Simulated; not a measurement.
Reading a calculation: LaSF

**What was measured.** A cell as deposited of tetragonal LaSF (space group P4/nmm), temperature not stated, from the Crystallography Open Database (2001), has a, c = 4.040, 6.970 Å and 18.96 Å³/atom.

The computed numbers are results of r²SCAN, scalar-relativistic (no spin polarisation) in a plane-wave PAW code at 500 eV, Γ-centred 6×6×4 mesh, 0.05 eV Gaussian smearing; PAW files: the program's generated set soft_2.

The chain of runs began from a cell as deposited in COD, expanded in volume.

The relaxed structure (symmetry read at 0.01 Å). The structure is tetragonal, space group P4/nmm (No. 129). Conventional cell: a = 4.054 Å, b = 4.054 Å, c = 6.974 Å, α = 90.00°, β = 90.00°, γ = 90.00°. La (site symmetry 4mm) is surrounded by 4 F at 2.58 Å and 1 S at 2.94 Å. Around S (site symmetry 4mm) lie 5 La at 2.94 to 2.98 Å and 4 F at 3.16 Å. F (site symmetry -4m2) has 4 La at 2.58 Å and 4 F at 2.87 Å as nearest neighbours. (Shells end 15 % past the nearest neighbour.)

Results at this level of theory:

* Volume: 19.10 Å³/atom
* Band gap: 1.87 eV
* Smallest direct gap: 1.87 eV
* Bader charges: La 2.10; S -1.27; F -0.83 e
* f electrons (orthogonalised atomic orbitals): La 0.23
* Formation energy from the elements (0 K, uncorrected): -3.46 eV/atom
* Bulk modulus (Birch–Murnaghan): 99 GPa
* Pressure derivative B0′: 4.4
* Shear modulus (Hill): 47 GPa
* Young's modulus: 122 GPa
* Poisson's ratio: 0.29
* Elastically stable: yes

Formal charges La³⁺, S²⁻, F⁻ balance and leave closed shells on every ion, so a band insulator is expected, and the gap is 1.87 eV.

It is direct, 1.87 eV. Within 0.6 eV of the edges the projected states are 83 % S 3p at the top of the valence band and 74 % La 5d at the bottom of the conduction band. The lowest excitation takes an electron from S back to La, as in polar semiconductors.

Task: How ionic is it?

Result: Bader charges against formal ones: La +2.10 (+3), S −1.27 (−2), F −0.83 (−1). The cations give up 70 % of the formal charge; Bader charges stay under formal ones because the anions' density reaches into the cations' basins.

Task: How stiff is it, in energy terms?

Result: B0·V0 = 98.5 GPa × 19.10 Å³ = 11.75 eV/atom sets the scale: near the minimum ΔE ≈ ½ B0 V0 x², with x = V/V0 − 1, and a pressure of 1.0 GPa squeezes the volume by about 1 %. At the ends of the curve: x = −4.0 % predicts 9.4 meV/atom and the run gives 10.1; x = +7.0 % predicts 28.8 meV/atom and the run gives 25.5. The curve is steeper than the parabola on the compressed side and flatter on the expanded side: the bulk modulus rises with pressure.

Task: Which Debye temperature follows from the elastic moduli?

Result: K = 99 GPa and G = 47 GPa (Hill). With a density of 5.505 g/cm³ (mean mass 63.3 u, 19.10 Å³/atom), K = 98.7 and G = 47.0 GPa from the unrounded constants, v_l = √((K + 4G/3)/ρ) = 5410 m/s and v_t = √(G/ρ) = 2920 m/s. The mean [(1/v_l³ + 2/v_t³)/3]^(−1/3) is 3260 m/s, and θ_D = (ħ/k_B)(6π²/V)^(1/3) v_m ≈ 360 K, with V the volume an atom.

**Comparison.** The computed cell (4.054, 6.974 Å, 19.10 Å³/atom) differs from the database's by +0.8 % in volume, about +0.2 % in length. The static lattice lacks zero-point motion and thermal expansion, roughly 0.7 to 1.7 % in volume at 300 K (room temperature assumed) by Grüneisen's rule, γ·3k_BT/(B0·V0) with γ of 1 to 2.5, so this level's own overestimate is larger than the figure, nearer 1.4 to 2.4 %.

Kohn–Sham gaps of semilocal functionals lie under measured ones, often by a third or more. These numbers lack spin–orbit coupling.

Wall-clock times with 6 atoms in the input, where recorded: r2SCAN fixed-volume relaxation (5 runs), 9.6 to 20 s each; r2SCAN single point, 25 s; r2SCAN elastic-constant run, 3.6 min. They ran on 4 threads of Arm Neoverse V1. Launch command: `dft run input.yaml --threads 4 --pin off --max-ram 8192MiB --backend cpu --events-out ev --progress --plain --runs-dir out`. Each time covers all that its run computed. The hosts were shared with other jobs. The program was a development build.
